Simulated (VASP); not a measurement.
A run of VASP 6.6.1 is set up as follows.

The input INCAR:

```
PREC = Accurate
ENCUT = 550
EDIFF = 1E-7
ISMEAR = 0
SIGMA = 0.05
LREAL = F
LASPH = T
NELM = 100
ALGO = Normal
ISIF = 2
LWAVE = F
LCHARG = T
GGA = PS
LELF = T
LVHAR = T
NBANDS = 50
```

KPOINTS

```
regular mesh
0
Gamma
  7 7 3
```

Contents of POSCAR:

```
ZrGeSb
1.0
    3.8216288300      0.0000000000      0.0000000000
    0.0000000000      3.8216288300      0.0000000000
    0.0000000000      0.0000000000      8.7151509300
Sb Zr Ge
2 2 2
Cartesian
    0.0000000000      1.9108144150      3.3843139480
    1.9108144150      0.0000000000      5.3308369820
    0.0000000000      1.9108144150      6.5414989488
    1.9108144150      0.0000000000      2.1736519812
    0.0000000000      0.0000000000      0.0000000000
    1.9108144150      1.9108144150      0.0000000000
```

Potentials or basis: VASP PAW PBE potentials, release 64 (Sb_d_GW, Zr_sv_GW, Ge_d_GW).

Run with:

```sh
$ cat potpaw_PBE.64/Sb_d_GW/POTCAR potpaw_PBE.64/Zr_sv_GW/POTCAR potpaw_PBE.64/Ge_d_GW/POTCAR > POTCAR
$ mpirun -np 1 vasp_std > vasp.out
```

Question: What does it give for the pressure?

Answer: -3.5 GPa.

Question: Predict the band gap on the k mesh.

Answer: None (metal or under the smearing width).

Question: What does it give for the largest force?

Answer: 0.061 eV/Å.

Forces in eV/Å, atoms in the order of the input:
```
Sb   0.000  0.000 -0.018
Sb   0.000  0.000  0.018
Zr   0.000  0.000 -0.061
Zr   0.000  0.000  0.061
Ge   0.000  0.000  0.000
Ge   0.000  0.000  0.000
```

Caveat: the PAW data sets were made with another functional, which shifts forces and pressure a little. Spin-orbit coupling is left out, which matters for the levels of Sb.

Timing: the PBEsol single point behind this (6 atoms in its input) took 2.1 min of wall time on one MPI rank of AMD EPYC 9R45 (Zen 5). The host was shared, so the time is rough.
